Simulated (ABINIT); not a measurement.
# P2W (Cmc2_1) in ABINIT: notebook, part 2 of 2

ABINIT 10.8.3 (patched build).

### 4 Band structure, TB-mBJ

File run.abi:

```
# Datasets: ground state, then fixed potential
ndtset 2

# Pseudopotentials
pp_dirpath "./"
pseudos "W.LDA_PW-JTH.xml, P.LDA_PW-JTH.xml"

# Structure
acell 3*1.0 Angstrom
rprim
     1.5824500000    -5.5799500000     0.0000000000
     1.5824500000     5.5799500000     0.0000000000
     0.0000000000     0.0000000000     4.9732000000
ntypat 2
znucl 74 15
natom 6
typat 1 1 2 2 2 2
xcart
     1.5824500000     4.5405169140     2.4866000000
     1.5824500000    -4.5405169140     0.0000000000
     1.5824500000     2.2542998000     1.4934519600
     1.5824500000    -2.2542998000     3.9800519600
     1.5824500000     0.7823089900     3.0669724400
     1.5824500000    -0.7823089900     0.5803724400 Angstrom
chkprim 0
chksymtnons 0
tolsym 1.0e-6

# Plane-wave basis
ecut 24.0
pawecutdg 46.0

# Exchange and correlation
ixc -208012
usekden 1
pawxcdev 0

# Bands and occupations
occopt 3
tsmear 0.00183747

# SCF cycle
nstep 100
diemix 0.3
optforces 0
optstress 0

# Output
iomode 3
prtwf 0
prteig 0
prtebands 0
enunit 1
prtden1 1
prtkden1 1

# Dataset 1
kptopt1 1
ngkpt1 4 4 3
nshiftk1 1
shiftk1 0.0 0.0 0.0
nband1 29
tolvrs1 1.0e-7

# Dataset 2: bands along G-X-S-R-A-Z-G-Y-X1-A1-T-Y
iscf2 -2
getden2 1
getkden2 1
nband2 35
nbdbuf2 4
tolwfr2 1.0e-11
kptopt2 -11
ndivsm2 5
prteig2 1
prtvol2 -3
kptbounds2
     0.0000000000     0.0000000000     0.0000000000
     0.2701066347     0.2701066347     0.0000000000
     0.0000000000     0.5000000000     0.0000000000
     0.0000000000     0.5000000000     0.5000000000
     0.2701066347     0.2701066347     0.5000000000
     0.0000000000     0.0000000000     0.5000000000
     0.0000000000     0.0000000000     0.0000000000
    -0.5000000000     0.5000000000     0.0000000000
    -0.2701066347     0.7298933653     0.0000000000
    -0.2701066347     0.7298933653     0.5000000000
    -0.5000000000     0.5000000000     0.5000000000
    -0.5000000000     0.5000000000     0.0000000000
```

Potentials or basis: JTH PAW LDA v2.0.

Run with:

```console
$ mpirun --bind-to none -np 4 abinit run.abi > log 2>&1
```

run.abo:

```text
.Version 10.8.3 of ABINIT
 DATASET    1 : space group Cm c 2_1 (# 36); Bravais oC (1-face-center ortho.)
================================================================================
 Values of the parameters that define the memory need for DATASET  1.
     intxc =       0    ionmov =       0      iscf =       7    lmnmax =      18
     lnmax =       6     mgfft =      50  mpssoang =       3    mqgrid =    3001
     natom =       6  nloc_mem =       2    nspden =       1   nspinor =       1
    nsppol =       1      nsym =       4    n1xccc =       1    ntypat =       2
    occopt =       3   xclevel =       2
       mpw =        3349          nfft =      112500          nkpt =          14
Pmy_natom=         2
 PAW method is used; the additional fine FFT grid is defined by:
   mgfftf=        72    nfftf =    311040
================================================================================
================================================================================

[... 2827 lines left out ...]
                       9.9999999999E+99  9.9999999999E+99  9.9999999999E+99
                       9.9999999999E+99  9.9999999999E+99  9.9999999999E+99
                       9.9999999999E+99  9.9999999999E+99  9.9999999999E+99
                       9.9999999999E+99  9.9999999999E+99  9.9999999999E+99
            rprim      1.5824500000E+00 -5.5799500000E+00  0.0000000000E+00
                       1.5824500000E+00  5.5799500000E+00  0.0000000000E+00
                       0.0000000000E+00  0.0000000000E+00  4.9732000000E+00
           strten1     9.9999999999E+99  9.9999999999E+99  9.9999999999E+99
                       9.9999999999E+99  9.9999999999E+99  9.9999999999E+99
           xangst      1.5824500000E+00  4.5405169140E+00  2.4866000000E+00
                       1.5824500000E+00 -4.5405169140E+00  0.0000000000E+00
                       1.5824500000E+00  2.2542998000E+00  1.4934519600E+00
                       1.5824500000E+00 -2.2542998000E+00  3.9800519600E+00
                       1.5824500000E+00  7.8230899000E-01  3.0669724400E+00
                       1.5824500000E+00 -7.8230899000E-01  5.8037244000E-01
             xred      9.3140000000E-02  9.0686000000E-01  5.0000000000E-01
                       9.0686000000E-01  9.3140000000E-02  0.0000000000E+00
                       2.9800000000E-01  7.0200000000E-01  3.0030000000E-01
                       7.0200000000E-01  2.9800000000E-01  8.0030000000E-01
                       4.2990000000E-01  5.7010000000E-01  6.1670000000E-01
                       5.7010000000E-01  4.2990000000E-01  1.1670000000E-01
 Calculation completed.
```

Wall time 12 min (4 MPI ranks of Arm Neoverse V1, shared host); peak memory 1.2 GiB.

What came out:

- Band gap on the k mesh: none (metal or under the smearing width)
- Valence electrons inside the program's atomic spheres: W 11.82; P 1.55, 1.56

Levels at the corners of the path, in eV from the Fermi level:
```
point  band 21  band 22  band 23  band 24  band 25  band 26  band 27  band 28
    Γ    -2.49    -1.83    -1.41    -1.23     0.11     1.07     1.19     1.93
    X    -3.53    -2.74    -2.07    -0.10     1.36     1.91     2.60     2.63
    S    -3.29    -3.12    -1.82     0.01     1.04     2.20     2.65     2.75
    R    -3.70    -3.70    -1.23    -1.23     1.26     1.26     2.54     2.54
    A    -3.57    -3.57    -1.39    -1.39     1.76     1.76     2.53     2.53
    Z    -1.47    -1.47    -0.51    -0.51     0.84     0.84     1.75     1.75
    Γ    -2.49    -1.83    -1.41    -1.23     0.11     1.07     1.19     1.93
    Y    -2.04    -1.74    -1.53    -1.15    -0.40     0.43     0.91     2.09
   X1    -3.53    -2.74    -2.07    -0.10     1.36     1.91     2.60     2.63
   A1    -3.57    -3.57    -1.39    -1.39     1.76     1.76     2.53     2.53
    T    -2.06    -2.06    -1.44    -1.44     0.88     0.88     2.55     2.55
    Y    -2.04    -1.74    -1.53    -1.15    -0.40     0.43     0.91     2.09
```

Caveat: the k mesh is coarse (spacing up to 0.52 Å⁻¹), so the values aren't converged; the constant c of TB-mBJ comes from the pseudo density here, which moves gaps by up to 0.3 eV between sets of potentials; the PAW data sets were made with another functional, which shifts forces and pressure a little; spin-orbit coupling is left out, which moves the levels of the heavy elements.

### 5 The runs side by side

| level | potentials or basis | k mesh | cutoff (eV) | fine-grid cutoff | mesh quality | gap on the mesh (eV) | pressure (GPa) | largest force (eV/Å) |
| --- | --- | --- | --- | --- | --- | --- | --- | --- |
| LDA | JTH PAW LDA v2.0 | 9 × 9 × 6 | 544 | 1088.46 eV | not flagged | none | -5.5 | 0.24 |
| r2SCAN | JTH PAW PBE v2.0 | 6 × 6 × 4 | 653 | 1251.72 eV | not flagged | none | 2.0 | 0.17 |
| TB-mBJ | JTH PAW LDA v2.0 | 4 × 4 × 3 | 653 | 1251.72 eV | coarse | none | - | - |

Alike in all rows: task band structure; no spin polarisation; cell as given; smearing fermi-dirac 0.05 eV.

Caveats: some runs use coarse meshes; spin-orbit coupling is left out, which moves the levels of the heavy elements; the PAW data sets were made with another functional, which shifts forces and pressure a little (some runs); the constant c of TB-mBJ comes from the pseudo density here, which moves gaps by up to 0.3 eV between sets of potentials (some runs).

Total energies depend on the potentials used, so only differences within one code and one set of settings carry meaning.
